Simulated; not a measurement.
ZnS with Mg replacing Zn: field gradients at two levels of theory

Cell: a supercell of ZnS (space group P6_3mc) built from a structure deposited in the COD, with the ions relaxed around the defect (PBE).

Space group P3m1 (No. 156); a = 7.6454, c = 12.5200 Å, γ = 120.00°.

```
site  Wyckoff  site symmetry       x       y       z
 Zn1       3d            .m.  0.8326  0.6652  0.9984
 Zn3       1b            3m.  0.3333  0.6667  0.0004
 Zn5       3d            .m.  0.8324  0.6649  0.5016
 Zn7       1b            3m.  0.3333  0.6667  0.5000
  Mg       1a            3m.  0.0000  0.0000  0.2510
Zn10       3d            .m.  0.9996  0.4998  0.2500
Zn13       3d            .m.  0.1669  0.8331  0.7501
Zn16       1c            3m.  0.6667  0.3333  0.7496
 S17       3d            .m.  0.8295  0.6590  0.1848
 S19       1b            3m.  0.3333  0.6667  0.1877
 S21       3d            .m.  0.8332  0.6664  0.6882
 S23       1b            3m.  0.3333  0.6667  0.6870
 S25       1a            3m.  0.0000  0.0000  0.4441
 S26       3d            .m.  0.9998  0.4999  0.4376
 S29       3d            .m.  0.1668  0.8332  0.9375
 S32       1c            3m.  0.6667  0.3333  0.9358
```

One atom of each set is listed.

First run. Method: Kohn–Sham DFT, PBE, plane waves and PAW, scalar-relativistic, 420 eV cutoff, Γ-centred 3×3×2 k-points, Fermi–Dirac smearing 0.01 eV.

| site | V_zz (10²¹ V/m²) | η |
| --- | --- | --- |
| Zn1 | -0.24 | 0.14 |
| Zn5 | -0.28 | 0.24 |
| Mg | -0.037 | 0.00 |
| Zn10 | -0.44 | 0.92 |
| Zn13 | -0.052 | 0.83 |
| Zn16 | -0.14 | 0.00 |
| S17 | -4.71 | 0.07 |
| S19 | 0.20 | 0.00 |
| S21 | -0.34 | 0.52 |
| S23 | 0.17 | 0.00 |
| S25 | -4.22 | 0.00 |
| S26 | 0.36 | 0.29 |
| S29 | 0.17 | 0.46 |
| S32 | -0.13 | 0.00 |

Second run. The same atoms and settings, except that the functional is r2SCAN and the cutoff is 500 eV.

Question: What does the second run give?

Answer: 

```csv
site,V_zz,η,change of V_zz
Zn1,-0.24,0.17,0.00
Zn5,-0.29,0.21,-0.01
Mg,-0.029,0.00,+0.01
Zn10,-0.45,0.89,-0.01
Zn13,0.043,0.96,–
Zn16,-0.13,0.00,+0.01
S17,-4.56,0.07,+0.15
S19,0.17,0.00,-0.03
S21,-0.34,0.46,0.00
S23,0.14,0.00,-0.03
S25,-4.06,0.00,+0.16
S26,0.36,0.30,0.00
S29,0.18,0.41,+0.01
S32,-0.12,0.00,+0.01
```

The largest change of V_zz along a kept axis is on S25, from -4.22 to -4.06. In per cent, |V_zz| changes by -4 to -3 on S (all sites that start above 0.5). On Zn13 the largest principal value lies along another axis in the second run, so the two V_zz can't be compared directly. The table leaves out 2 of the 16 sites, with |V_zz| up to 0.13; their tensors move by 0.01 at most along any direction. The statements above cover all sites.

The defect repeats with the cell of 32 atoms, so it feels its images: sites between two images don't show the values beside a lone defect, and zeros or small values of η there can come from the images' arrangement. S and Zn carry a gradient in the pure host already, so the values there aren't the defect's effect alone. The relaxation keeps the site symmetry 3m of the start, so the impurity can move only along its axis; a start off the site could end lower.
For the second run: With these PAW files V_zz is typically within 2 to 3 % of all-electron values, but misses above 10 % occur on Zn.

Timing: of two timed runs behind this (inputs of 32 atoms), the shorter needed 3.4 min of wall time and the longer 3.8 min, on one thread of Arm Neoverse V2. Launch command: `dft run input.yaml --threads 1 --pin off --max-ram 3072MiB --backend cpu --events-out ev --progress --plain --runs-dir out`. The machines were shared, so the times are rough. The program was a development build.
